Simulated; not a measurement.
# CdHgSe2 under changes of volume

One of the cells (29.325 Å³/atom); the others are scaled copies at fixed shape and fractional positions:

```xyz
4
Lattice="2.1813 1.2594 7.1166 -2.1813 1.2594 7.1166 0.0000 -2.5187 7.1166" Properties=species:S:1:pos:R:3 pbc="T T T"
Hg    0.0000    0.0000    0.0030
Cd    0.0000    0.0000   10.6679
Se    0.0000    0.0000   13.3308
Se    0.0000    0.0000    2.6857
```

The cell comes from a database or a generator and needn't be the stable form of this composition.

```yaml
Program: an electronic-structure code
Functional: PBE
Potentials_or_basis: built-in PAW
Cutoff: "420 eV (not typed: the program's choice for these potentials)"
k_mesh: 7 × 7 × 7
Occupations: fermi-dirac, width 0.05 eV
Spin: no spin polarisation
```

| volume (Å³/atom) | energy over the lowest point (meV/atom) | pressure (GPa) | largest force (eV/Å) |
| --- | --- | --- | --- |
| 27.565 | 37.20 | 5.0 | 0.035 |
| 28.152 | 21.45 | 3.6 | 0.029 |
| 28.738 | ? | ? | ? |
| 29.325 | 3.35 | 1.4 | 0.020 |
| 29.911 | 0.03 | 0.4 | 0.017 |
| 30.498 | 0.00 | -0.4 | 0.015 |
| 31.084 | 2.90 | -1.2 | 0.014 |

Task: What does the run at 28.738 Å³/atom give?

Result: Energy over the lowest point 10.34 meV/atom; pressure 2.5 GPa; largest force 0.024 eV/Å.

Worked out: A Birch-Murnaghan fit of order 3 (a polynomial in V^(-2/3)) to the other rows has its minimum at 30.21 Å³/atom with B0 = V·E''(V) = 44 GPa and B' = 4.8 at fixed shape and positions, which overstates the stiffness. It gives 10.35 meV/atom at 28.738 Å³/atom, against the run's 10.34, and -dE/dV = 2.5 GPa, against 2.5.

Energies are extrapolated to zero smearing.

Time and hardware: 7 timed runs behind this (PBE single point; inputs of 4 atoms) needed 7.1 to 12 s of wall time each (median 8.1 s), on 2 threads of Intel Xeon Platinum 8559C (Emerald Rapids). Launch command: `dft run input.yaml --threads 2 --pin off --max-ram 5120MiB --backend cpu --events-out ev --progress --plain --runs-dir out`. The hosts were shared, so the times are rough. The program was a development build.
